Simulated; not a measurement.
# MoSe2: the cost of one run

Program: an electronic-structure code. Level of theory: DFT PBEsol, scalar-relativistic, plane waves, PAW. These are calculated values, not measurements.

1 further run of the same task is left out (set aside as unsound or not needed).

**1. Starting point**

The structure is trigonal, space group R3m (No. 160). Conventional cell: a = 3.143 Å, b = 3.143 Å, c = 18.855 Å, α = 90.00°, β = 90.00°, γ = 120.00°. Around Mo (site symmetry 3m) lie 6 S at 2.39 Å. Around S (site symmetry 3m) lie 3 Mo at 2.39 Å.

Structure file:

```
Mo S
1.0
     1.57153    0.90733    6.28506
    -1.57153    0.90733    6.28506
     0.00000   -1.81465    6.28506
Mo S
1 2
Direct
  0.99977 0.99977 0.99977
  0.41575 0.41575 0.41575
  0.25048 0.25048 0.25048
```

It goes back to an entry of the Materials Project, which need not be the stable form.

It is the result of an earlier relaxation at this level (volume 17.92 Å³/atom; gap on the mesh: 1.01 eV).

**2. S → Se: the starting cell**

MoSe2 starts from the relaxed positions of MoS2, with all lengths scaled by 1.054, a guess from tabulated radii. Atoms that may carry a moment start with parallel spins.

**3. Probe: one point at the start (MoSe2)**

Contents of input.yaml:

```yaml
crystal:
  lattice:
    - [1.6568785675, 0.9565992869, 6.6263754121]
    - [-1.6568785675, 0.9565992869, 6.6263754121]
    - [0.0, -1.9131985739, 6.6263754121]
  atoms:
    - { symbol: Mo, position: [0.9997682906, 0.9997682906, 0.9997682906], spin: 1.0 }
    - { symbol: Se, position: [0.4157504955, 0.4157504955, 0.4157504955] }
    - { symbol: Se, position: [0.2504822139, 0.2504822139, 0.2504822139] }
basis:
  ecutwfc: 420
kpoints:
  mp_grid: { grid: [6, 6, 6] }
hamiltonian:
  xc: pbesol
scf:
  occupations: { method: gaussian, width: 0.1 }
  lower_state_search: "off"
output:
  forces: true
  stress: true
  eigenvalues: true
  populations: true
magnetization:
  spin_polarized: true
```

Run with:

```bash
$ dft run input.yaml --threads 1 --pin off --max-ram 2560MiB --backend cpu --events-out ev --progress --plain --runs-dir out
```

Q: Estimate wall time and peak memory on 1 thread of Intel Xeon Platinum 8259CL at 2.50GHz (Skylake/Cascade Lake), shared host.

About 25 s, with a peak of 0.42 GiB.
